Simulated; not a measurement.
# CaSe: the effect of functional

The system is CaSe.

```
Se Ca
1.0
     0.00000    2.91605    2.91605
     2.91605    0.00000    2.91605
     2.91605    2.91605    0.00000
Se Ca
1 1
Direct
  0.50000 0.50000 0.50000
  0.00000 0.00000 0.00000
```

The cell isn't the ideal one: volume scaled by 0.96.

Alike in all runs:

| Item | Value |
| --- | --- |
| Program | unnamed code |
| Task | single point |
| Potentials or basis | all-electron LAPW, scalar-relativistic |
| Basis error allowed | 0.001 eV/atom |
| k mesh | 8 × 8 × 8 |
| Occupations | fermi-dirac, width 0.05 eV |
| Spin | no spin polarisation |

Problem. One run gave: gap on the mesh 2.39 eV; pressure 3.0 GPa. Which functional did it use?
A. LDA
B. PBEsol
C. r2SCAN

Solution. C.

| functional | cutoff | gap on the mesh (eV) | pressure (GPa) |
| --- | --- | --- | --- |
| LDA | 176 eV (chosen from the basis error) | 1.77 | -1.2 |
| PBEsol | 177 eV (chosen from the basis error) | 1.83 | 1.0 |
| r2SCAN | 177 eV (chosen from the basis error) | 2.39 | 3.0 |

A k mesh can miss the band edges.

Wall time of the runs with 2 atoms in the input: LDA single point, 5.3 s; PBEsol single point, 5.5 s; r2SCAN single point, 8.4 s. They ran on one thread of Arm Neoverse V1. This isn't a like-for-like benchmark. The hosts were shared, so the times are rough. The program was a development build.
